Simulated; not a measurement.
A 12-atom cell of TeO2 (P4_32_12) from a materials database, relaxed with r2SCAN. The symmetry is P4_32_12 (No. 96, tetragonal); conventional cell a = 4.845 Å, c = 7.704 Å, 15.07 Å³ an atom. Around Te lie 4 O at 1.88–2.13 Å; around O lie 2 Te at 1.88–2.13 Å.

```
CELL_PARAMETERS angstrom
4.84451 0.00000 0.00000
0.00000 4.84451 0.00000
0.00000 0.00000 7.70393
ATOMIC_POSITIONS crystal
Te 0.02991 0.02991 0.00000
Te 0.47009 0.52991 0.75000
Te 0.52991 0.47009 0.25000
Te 0.97009 0.97009 0.50000
O 0.26192 0.13891 0.18400
O 0.36109 0.76192 0.93400
O 0.63891 0.23808 0.43400
O 0.76192 0.36109 0.06600
O 0.23808 0.63891 0.56600
O 0.73808 0.86109 0.68400
O 0.13891 0.26192 0.81600
O 0.86109 0.73808 0.31600
```

The questions ask for values computed with a plane-wave code on this geometry. No spin polarisation and no zero-point or thermal motion.

(1) Is there a gap with PBE, and of what kind?

(2) What does HSE06 give for the gap (4×4×2 mesh)?

(3) Estimate the gap with PBE0 on 4×4×2.

## Answers

(1) PBE gives an indirect gap of 3.04 eV, from Γ–X (0.70 of the way from Γ) to M–Γ (0.50 of the way from M); the least direct gap is 3.12 eV at M–Γ (0.50 of the way from M).

(2) HSE06 gives an indirect gap of 4.16 eV, from Γ–X (0.70 of the way from Γ) to M–Γ (0.50 of the way from M); the least direct gap is 4.22 eV at M–Γ (0.50 of the way from M). The gap differs by +1.12 eV from PBE's.

(3) With PBE0 the valence top lies at Γ–X (0.70 of the way from Γ) and the conduction bottom at M–Γ (0.50 of the way from M), 4.88 eV higher; the smallest vertical gap, at M–Γ (0.50 of the way from M), is 4.94 eV. The gap differs by +1.84 eV from PBE's.

Spin-orbit coupling is left out, which matters wherever the heavy atoms make up the band edges.

Where an edge lies off the special points, it is a point of the mesh or the k point where a search put PBE's edge or least direct gap, reused for the other functionals, whose own edges may lie a little apart; PBE's own value is read along its path and can be a few hundredths of an eV high.

The meshes of the hybrids are coarse, so their gaps aren't converged to the digits shown.

Wall time of the runs with 12 atoms in the input: PBE band structure, 12 s; PBE relaxation, 16 s; r2SCAN relaxation, 18 s; PBE0 single point, 50 s; HSE06 single point, 62 s. They ran on one NVIDIA H100 GPU, with 2 threads of AMD EPYC 7R13 (Zen 3). Each time covers all that its run computed. The hosts were shared, so the times are rough. The program was a development build.
